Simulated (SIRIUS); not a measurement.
TlBr under changes of volume

One of the cells (32.153 Å³/atom); the others are scaled copies at fixed shape and fractional positions:

```
Tl Br
1.0
     4.00636    0.00000    0.00000
     0.00000    4.00636    0.00000
     0.00000    0.00000    4.00636
Tl Br
1 1
Cartesian
  0.0000 0.0000 0.0000
  2.0032 2.0032 2.0032
```

* Program: SIRIUS 7.12.0
* Functional: PBE
* Potentials or basis: all-electron FP-LAPW
* Cutoff: 167 eV
* Basis: apw+lo standard
* k mesh: 7 × 7 × 7
* Occupations: fermi-dirac, width 0.05 eV
* Spin: no spin polarisation

```csv
volume (Å³/atom),energy over the lowest point (meV/atom),gap on the mesh (eV)
29.631,30.84,2.21
30.262,20.33,2.24
30.892,12.26,2.27
32.153,2.49,2.33
32.783,?,?
33.414,0.00,2.38
```

Question: What does the run at 32.783 Å³/atom give?

Answer: Energy over the lowest point 0.44 meV/atom; gap on the mesh 2.35 eV.

Worked out: A Birch-Murnaghan fit of order 3 (a polynomial in V^(-2/3)) to the other rows has its minimum at 33.27 Å³/atom with B0 = V·E''(V) = 21 GPa and B' = 4.0. It gives 0.42 meV/atom at 32.783 Å³/atom, against the run's 0.44. A straight line through the other rows of the gap, of slope 1.43 eV per unit of ln V (its deformation potential), gives 2.35 eV, against the run's 2.35.

Energies are extrapolated to zero smearing.

Caveats: spin-orbit coupling is left out, which as a rule narrows the gap of such compounds by several tenths of an eV; an odd mesh through Γ misses points on the zone boundary, where band edges often lie.

Timing: 6 timed runs behind this (PBE equation of state; inputs of 2 atoms) took 88 to 94 s of wall time each (median 91 s), on one thread of Arm Neoverse V1. The hosts were shared with other jobs.
